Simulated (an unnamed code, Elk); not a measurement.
**As: Fourier components of the all-electron density**

```xyz
2
Lattice="1.8797 1.0853 3.4858 -1.8797 1.0853 3.4858 0.0000 -2.1705 3.4858" Properties=species:S:1:pos:R:3 pbc="T T T"
As    0.0000    0.0000    2.3795
As    0.0000    0.0000    8.0779
```

Atom numbers follow the list: As1, As2.

Structure: COD 9009651, as refined from experiment and not relaxed.

Theory: DFT, PBE, all-electron APW+lo, Dirac cores, scalar-relativistic bands (Elk 11.2.3 with local patches).

The runs use a Γ-centred 9×9×9 k mesh, Fermi–Dirac smearing of 0.0272 eV, R·Kmax = 8 on the mean sphere radius, lmax = 10, no spin polarisation; the unnamed code's LAPW agrees with Elk's plain run of this crystal in finding no gap (where the two part, Elk's levels and gaps are left out).

|F| is in electrons for the cell listed above (2 atoms), for atoms at rest (no thermal factor, no anomalous dispersion); h k l refer to that cell's reciprocal vectors, one member of each set of equal d and |F|.

```
 h k l  count   d (Å)  sin θ/λ (1/Å)  F modulus (e)
 1 1 1      2  3.4858          0.143          23.52
 1 0 0      6  3.1086          0.161              ?
 1 0 1      6  2.7638          0.181          51.98
 1 1 2      6  2.0385          0.245          41.39
1 -1 0      6  1.8797          0.266          47.55
 2 1 2      6  1.7597          0.284          29.99
 2 2 2      2  1.7429          0.287          30.48
 0 2 1     12  1.6545          0.302          18.45
1 -1 1      6  1.6085          0.311           6.10
 0 0 2      6  1.5543          0.322          42.15
 2 2 0      6  1.3819          0.362          35.25
 2 2 3      6  1.3578          0.368              ?
 1 1 3      6  1.2846          0.389              ?
 1 2 3     12  1.2781          0.391          26.44
0 1 -2     12  1.2222          0.409           5.47
 3 2 3      6  1.2130          0.412          16.52
2 1 -1     12  1.1979          0.417          36.86
 3 3 3      2  1.1619          0.430          35.92
 1 0 3     12  1.1134          0.449          30.92
 3 3 1      6  1.1007          0.454          30.34
```

Fill in the row 1 1 3.

|F| = 25.86 e.

Fill in the row 1 0 0.

|F| = 7.85 e.

Fill in the row 2 2 3.

|F| = 34.33 e.

What is F(000)?

The number of electrons in the cell, 66.

Wall-clock with 2 atoms in the input: unnamed code, 65 s, on one thread (processor not recorded). The unnamed code was a development build.
